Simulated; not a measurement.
Write a Python script for the DFT code, driven from Python that makes a breakdown of dispersion, smearing and cutoff terms of NbTlO3, space group Pm-3m. Settings (first run): PBEsol, PAW, cutoff 340 eV, 6×6×6 k-points, fixed occupations, D3BJ dispersion.

```
Nb Tl O
1.0
     4.10855    0.00000    0.00000
     0.00000    4.10855    0.00000
     0.00000    0.00000    4.10855
Nb Tl O
1 1 3
Direct
  0.50000 0.50000 0.50000
  0.00000 0.00000 0.00000
  0.50000 0.50000 0.00000
  0.50000 0.00000 0.50000
  0.00000 0.50000 0.50000
```

`run_terms.py`
```python
import dft as az

nbtlo3 = (
    az.Lattice.of([4.108551, 0.0, 0.0], [0.0, 4.108551, 0.0], [0.0, 0.0, 4.108551])
    .atom('Nb', [0.5, 0.5, 0.5])
    .atom('Tl', [0.0, 0.0, 0.0])
    .atom('O', [0.5, 0.5, 0.0])
    .atom('O', [0.5, 0.0, 0.5])
    .atom('O', [0.0, 0.5, 0.5])
)

calculation = nbtlo3.calculation().occupations('fixed').kpoints(6)
with_term = calculation.functional('pbesol', dispersion='d3bj').basis(340).cutoff_correction(590).run(threads=1, backend='cpu').report
without = calculation.functional('pbesol').basis(340).run(threads=1, backend='cpu').report
finer = calculation.functional('pbesol').basis(590).run(threads=1, backend='cpu').report
removed = az.free_energy_without(with_term, az.EnergyTerm.DISPERSION)
print(f'dispersion term            {with_term["components"]["e_disp"]:.5f} eV')
print(f'F less dispersion          {removed:.5f} eV, run without it {without["free_energy_ev"]:.5f} eV')
print(f'F less smearing term       {az.free_energy_without(without, az.EnergyTerm.SMEARING):.5f} eV')
print(f'estimated gain to 590 eV   {with_term["cutoff_correction"]["energy_ev"]:.5f} eV, found {finer["free_energy_ev"] - without["free_energy_ev"]:.5f} eV')
```

```console
$ python run_terms.py
DeckWarning: basis.ecutwfc = 340 eV is below the records' recommended 420 eV, and the density's cutoff is lower with it unless basis.ecutrho_ratio is high enough to keep the records' density cutoff: compare with a run at a higher cutoff
dispersion term            -1.14175 eV
F less dispersion          -17475.89227 eV, run without it -17475.89227 eV
F less smearing term       -17475.89227 eV
estimated gain to 590 eV   -0.43786 eV, found -0.42725 eV
```
(Warnings from the package without file and line.)

What to keep in mind:
- Total energies depend on the potentials; only differences at equal settings carry meaning. A total without «per atom» is that of the cell as typed.
- The cutoff lies under the one recommended for these potentials in some of the runs.
- The run is spin-unpolarised.
- Spin-orbit coupling, which matters for elements this heavy, is left out.
- This cell is a computed structure, which may not be the phase found in nature.
- The whole script took 6.1 s on 1 thread of Arm Neoverse V2, with other jobs on the host, peak memory 0.43 GiB.
